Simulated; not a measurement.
Relaxed structure of MoF6 on the (111) surface of HfO2, its top face closed with OH (H on the anions), its bottom face bare, one molecule per 44.6 Å² (the molecule's atoms stand last):

```yaml
crystal:
  lattice:
    - [7.17414, 0.00000, 0.00000]
    - [-3.58707, 6.21299, 0.00000]
    - [0.00000, 0.00000, 31.16286]
  atoms:
    - { symbol: O, position: [0.50000, 0.50000, 0.25672] }
    - { symbol: O, position: [0.50000, 0.00000, 0.25672] }
    - { symbol: O, position: [0.00000, 0.50000, 0.25672] }
    - { symbol: O, position: [0.00000, 0.00000, 0.25672] }
    - { symbol: Hf, position: [0.33333, 0.16667, 0.28021] }
    - { symbol: Hf, position: [0.33333, 0.66667, 0.28021] }
    - { symbol: Hf, position: [0.83333, 0.16667, 0.28021] }
    - { symbol: Hf, position: [0.83333, 0.66667, 0.28021] }
    - { symbol: O, position: [0.66667, 0.33333, 0.30371] }
    - { symbol: O, position: [0.66667, 0.83333, 0.30371] }
    - { symbol: O, position: [0.16667, 0.33333, 0.30371] }
    - { symbol: O, position: [0.16667, 0.83333, 0.30371] }
    - { symbol: O, position: [0.83333, 0.66667, 0.35070] }
    - { symbol: O, position: [0.83333, 0.16667, 0.35070] }
    - { symbol: O, position: [0.33333, 0.66667, 0.35070] }
    - { symbol: O, position: [0.33333, 0.16667, 0.35070] }
    - { symbol: Hf, position: [0.66667, 0.33333, 0.37420] }
    - { symbol: Hf, position: [0.66667, 0.83333, 0.37420] }
    - { symbol: Hf, position: [0.16667, 0.33333, 0.37420] }
    - { symbol: Hf, position: [0.16667, 0.83333, 0.37420] }
    - { symbol: O, position: [0.00000, 0.50000, 0.39769] }
    - { symbol: O, position: [0.00000, 0.00000, 0.39769] }
    - { symbol: O, position: [0.50000, 0.50000, 0.39769] }
    - { symbol: O, position: [0.50000, 0.00000, 0.39769] }
    - { symbol: O, position: [0.17341, 0.81721, 0.44675] }
    - { symbol: O, position: [0.16561, 0.34925, 0.44292] }
    - { symbol: O, position: [0.66560, 0.84168, 0.44142] }
    - { symbol: O, position: [0.67396, 0.32489, 0.44537] }
    - { symbol: Hf, position: [0.98473, 0.48641, 0.46803] }
    - { symbol: Hf, position: [0.99462, 0.99571, 0.46804] }
    - { symbol: Hf, position: [0.49479, 0.49951, 0.46660] }
    - { symbol: Hf, position: [0.49568, 0.98916, 0.46912] }
    - { symbol: O, position: [0.38268, 0.67853, 0.49767] }
    - { symbol: O, position: [0.32509, 0.17200, 0.48719] }
    - { symbol: O, position: [0.82030, 0.66925, 0.48937] }
    - { symbol: O, position: [0.85375, 0.16089, 0.49428] }
    - { symbol: O, position: [0.05661, 0.56177, 0.54108] }
    - { symbol: O, position: [0.06457, 0.98004, 0.55013] }
    - { symbol: O, position: [0.57576, 0.47185, 0.55602] }
    - { symbol: O, position: [0.54654, 0.07413, 0.54373] }
    - { symbol: H, position: [0.04653, 0.68770, 0.54995] }
    - { symbol: H, position: [0.00981, 0.04724, 0.56971] }
    - { symbol: H, position: [0.52526, 0.54905, 0.57380] }
    - { symbol: H, position: [0.54733, 0.20817, 0.55158] }
    - { symbol: H, position: [0.21611, 0.62143, 0.53375] }
    - { symbol: H, position: [0.20831, 0.09357, 0.54034] }
    - { symbol: H, position: [0.70209, 0.58203, 0.53956] }
    - { symbol: H, position: [0.70146, 0.12121, 0.53895] }
    - { symbol: Mo, position: [0.62311, 0.93503, 0.65590] }
    - { symbol: F, position: [0.76111, 0.78513, 0.67071] }
    - { symbol: F, position: [0.48730, 0.08406, 0.63970] }
    - { symbol: F, position: [0.83831, 0.08500, 0.61494] }
    - { symbol: F, position: [0.41132, 0.78191, 0.69586] }
    - { symbol: F, position: [0.78363, 0.14318, 0.69600] }
    - { symbol: F, position: [0.46698, 0.72395, 0.61481] }
```

Method: DFT PBE+D3(BJ), scalar-relativistic, plane waves, PAW. Cutoff 420 eV; k points 3×3×1 on the computed 55-atom cell (Γ-centred); Gaussian smearing, width 0.05 eV; no spin polarisation. The cell repeats along c with a dipole correction in the vacuum.

The slab and the molecular layer are also computed alone at these places.

Q: How does the adsorption energy per molecule split into interaction and deformation?

A: E_ads = -0.465 eV: interaction of the rigid parts -0.483 eV, deformation of the slab +0.028 eV, deformation of the molecule with its lateral interactions -0.011 eV.

Q: How much charge moves across the plane at z = 18.52 Å, midway between slab and molecule?

A: About 0.09 electrons a cell move up to the molecule; half the integral of |Δρ| is 0.31 e.

Q: How does the density difference (whole less rigid parts, positive where electrons gather), summed over the plane, run along c?

A: (z (Å), Δρ (e/Å)): (6.06, 0.000), (6.35, 0.000), (6.64, -0.001), (6.78, -0.001), (7.07, -0.002), (7.36, -0.003), (7.65, -0.003), (7.93, 0.004), (8.08, 0.005), (8.37, -0.002), (8.66, 0.001), (8.94, -0.003), (9.23, -0.014), (9.52, -0.008), (9.67, 0.001), (9.95, 0.000), (10.24, -0.005), (10.53, -0.009), (10.82, -0.001), (10.96, 0.009), (11.25, 0.010), (11.54, 0.003), (11.83, -0.001), (12.12, -0.021), (12.26, -0.030), (12.55, -0.001), (12.84, 0.010), (13.13, -0.003), (13.42, -0.017), (13.71, -0.010), (13.85, 0.010), (14.14, 0.025), (14.43, 0.003), (14.72, -0.008), (15.00, -0.039), (15.15, -0.052), (15.44, -0.026), (15.73, -0.014), (16.01, -0.018), (16.30, -0.007), (16.45, -0.004), (16.74, -0.005), (17.02, -0.010), (17.31, -0.018), (17.60, -0.042), (17.89, -0.059), (18.03, -0.044), (18.32, 0.009), (18.61, 0.056), (18.90, 0.049), (19.19, 0.049), (19.33, 0.046), (19.62, 0.014), (19.91, 0.002), (20.20, 0.019), (20.49, 0.043), (20.63, 0.027), (20.92, 0.014), (21.21, 0.022), (21.50, 0.010), (21.79, 0.005), (22.07, 0.005), (22.22, 0.005), (22.51, 0.003), (22.80, 0.002), (23.08, 0.001), (23.37, 0.000), (23.52, 0.000), (23.80, 0.000), (24.09, 0.000)

The reference crystal is the fluorite-type form of HfO2, which isn't its usual structure.

Wall time of the runs, where recorded: PBE+D3(BJ) cell relaxation (3 atoms), 2.6 s on 4 threads; PBE+D3(BJ) single point (3 runs, 7 to 55 atoms), 3.6 to 99 s each on 8 threads; PBE+D3(BJ) relaxation (3 runs, 7 to 55 atoms), 21 s to 52 min each on 4 to 8 threads. They ran on various AMD EPYC, Arm Neoverse and Intel Xeon processors. Launch command of the longest: `dft run input.yaml --threads 8 --pin off --max-ram 20480MiB --backend cpu --events-out ev --progress --plain --runs-dir out`. This isn't a like-for-like benchmark. The hosts were shared, and the program was a development build.
